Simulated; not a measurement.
## AgAu: equation of state with r2SCAN

Crystal: AgAu.

```
Au Ag
1.0
     1.45759    0.84154    4.73064
    -1.45759    0.84154    4.73064
     0.00000   -1.68308    4.73064
Au Ag
1 1
Cartesian
  0.0000 0.0000 7.0960
  0.0000 0.0000 0.0000
```

The cell comes from a database or a generator and needn't be the stable form of this composition.

```
Program             : unnamed code
Task                : equation of state
Functional          : r2SCAN
Potentials or basis : all-electron LAPW, scalar-relativistic
Basis error allowed : 0.001 eV/atom
k mesh              : 11 × 11 × 11
Occupations         : fermi-dirac, width 0.05 eV
Spin                : no spin polarisation
```

- Equilibrium volume: 17.37 Å³/atom
- Bulk modulus at fixed shape and positions: 129 GPa
- Pressure derivative of the bulk modulus: 5.8

Energy against volume, from the lowest point:
```
volume (Å³/atom)  energy (meV/atom)
          16.364              26.89
          16.712              10.99
          17.060               2.33
          17.408               0.00
          17.756               3.20
          18.104              11.23
          18.453              23.46
```

All runs of the series together: 16 min on 1 thread of Intel(R) Xeon(R) Processor @ 2.50GHz (Skylake/Cascade Lake) (shared host).

Caveat: the cell was scaled at fixed shape and fractional positions, which overstates the stiffness of a crystal with free parameters, most of all of layers and chains. Spin-orbit coupling is left out, which matters for the levels of Au.
